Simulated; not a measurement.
**YTe: a shear that moves c along a**

The task here is to estimate one member of a computed series from the others.

Computed with an electronic-structure code (DFT PBEsol, scalar-relativistic, plane waves, PAW, unless a step's input says otherwise).

2 further runs of the same task are left out: 2 set aside as unsound or not needed.

## The starting structure

The structure is cubic, space group Fm-3m (No. 225). The conventional cell has a = 6.080 Å, b = 6.080 Å, c = 6.080 Å, α = 90.00°, β = 90.00°, γ = 90.00°. Around Y (site symmetry m-3m) lie 6 Te at 3.04 Å. Around Te (site symmetry m-3m) lie 6 Y at 3.04 Å.

As a file:

```cif
data_structure
_symmetry_space_group_name_H-M 'Fm-3m'
_symmetry_Int_Tables_number 225
_cell_length_a 6.0796
_cell_length_b 6.0796
_cell_length_c 6.0796
_cell_angle_alpha 90.000
_cell_angle_beta 90.000
_cell_angle_gamma 90.000
_cell_volume 224.71
loop_
_atom_site_label
_atom_site_type_symbol
_atom_site_symmetry_multiplicity
_atom_site_Wyckoff_symbol
_atom_site_fract_x
_atom_site_fract_y
_atom_site_fract_z
_atom_site_occupancy
Y1 Y 4 a 0.00000 0.00000 0.00000 1
Te1 Te 4 b 0.00000 0.50000 0.00000 1
```

The unstrained cell was computed beforehand with the same settings: E(σ→0) = -21398.6882 eV for 4 atoms, gap none (metal).

Set-up of the first run:

The input, input.yaml:

```yaml
crystal:
  lattice:
    - [3.0397956724, 3.0397956724, 0.0]
    - [-3.0397956724, 3.0397956724, 0.0]
    - [0.064483804, 0.064483804, 6.0795913448]
  atoms:
    - { symbol: "Y", position: [0.0, 0.0, 0.0] }
    - { symbol: "Y", position: [0.5, 0.5, 0.5] }
    - { symbol: Te, position: [0.5, 0.5, 0.0] }
    - { symbol: Te, position: [0.0, 0.0, 0.5] }
basis:
  ecutwfc: 420
kpoints:
  mp_grid: { grid: [12, 12, 10] }
hamiltonian:
  xc: pbesol
scf:
  occupations: { method: gaussian, width: 0.1 }
output:
  forces: true
  stress: true
  eigenvalues: true
```

Run with:

```console
$ dft run input.yaml --threads 1 --pin off --max-ram 2560MiB --backend cpu --events-out ev --progress --plain --runs-dir out
```

Among the steps run: Strain +1.5 %; At +3.0 %; The cell strained by +4.5 %; At +6.0 %; Strain +9.0 %.

One table of the session follows, with a row left open; its other results are not shown here.

Lengths are those of the vectors of the cell that was run; stresses in GPa:

```
strain (%)  ΔE (meV/atom)
      +0.0            0.0
      +1.5            0.2
      +3.0              ?
      +4.5            1.6
      +6.0            2.8
      +9.0            6.4
```

Q: Estimate the row for strain (%) = +3.0 from the others.

Worked estimate for «ΔE (meV/atom)». A straight line through the neighbours (1.5, 0.2) and (4.5, 1.6) gives 0.2 + (1.6 − 0.2) × (3.0 − 1.5) / (4.5 − 1.5) = 0.9; a parabola fitted to 4 rows on both sides gives 0.7.

As computed: ΔE (meV/atom): 0.7. In «ΔE (meV/atom)» the line misses by +0.2 and the parabola by 0.0.

ΔE is over the unstrained cell. Stress in GPa, positive in compression, on the Cartesian axes of the input. 

Wall-clock times: PBEsol cell relaxation (2 atoms), 15 s; PBEsol single point (6 runs, 4 atoms), 8.5 s to 2.4 min each. They ran on one thread of various AMD EPYC and Arm Neoverse processors. The times give a sense of scale, and aren't a controlled comparison. The hosts were shared, and the program was a development build.
